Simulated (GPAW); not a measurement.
Crystal: Te.

```
CELL_PARAMETERS angstrom
4.45400 0.00000 0.00000
-2.22700 3.85728 0.00000
0.00000 0.00000 5.92400
ATOMIC_POSITIONS crystal
Te 0.73100 0.73100 0.00000
Te 0.00000 0.26900 0.66667
Te 0.26900 0.00000 0.33333
```

| Quantity | Value |
| --- | --- |
| Program | GPAW 26.7.0 |
| Task | relaxation of cell and atoms |
| Functional | BLYP |
| Dispersion | D3 |
| Potentials or basis | PAW data sets generated in the run's folder for this functional |
| Cutoff | 600 eV |
| Basis | pw |
| k mesh | 5 × 5 × 3 |
| Occupations | fermi-dirac, width 0.05 eV |
| Spin | no spin polarisation |

At the start: pressure 2.4 GPa; volume 33.93 Å³/atom.

Task: Where does the relaxation end?

Result: Over 9 steps the energy falls by 15.6 meV/atom and the volume is 36.56 Å³/atom (+7.8 %); space group P3_121 (No. 152, to 0.05 Å).

Step by step:
```csv
step,energy change (eV),largest force (eV/Å),pressure (GPa),volume (Å³)
1,0.0000,0.1467,2.39,101.78
2,-0.0108,0.0966,1.94,102.51
3,-0.0330,0.0928,0.22,105.78
4,-0.0339,0.1041,0.09,106.15
5,-0.0377,0.1216,-0.25,107.44
6,-0.0421,0.1081,-0.41,108.80
7,-0.0460,0.0467,-0.29,109.96
8,-0.0467,0.0059,-0.10,109.94
9,-0.0468,0.0026,-0.02,109.67
```

Final structure:
```cif
data_structure
_symmetry_space_group_name_H-M 'P 1'
_symmetry_Int_Tables_number 1
_cell_length_a 4.6152
_cell_length_b 4.6152
_cell_length_c 5.9451
_cell_angle_alpha 90.000
_cell_angle_beta 90.000
_cell_angle_gamma 120.000
_cell_volume 109.67
loop_
_atom_site_label
_atom_site_type_symbol
_atom_site_fract_x
_atom_site_fract_y
_atom_site_fract_z
_atom_site_occupancy
Te1 Te 0.73911 0.73911 0.00000 1
Te2 Te 0.00000 0.26089 0.66667 1
Te3 Te 0.26089 0.00000 0.33333 1
```

Caveat: the real-space grid changes only in steps as the cell moves.

Run time: the BLYP+D3 cell relaxation behind this (3 atoms in its input) took 2.5 min of wall time on one thread of Intel Xeon Platinum 8488C (Sapphire Rapids). The host was shared with other jobs, which can slow a run.
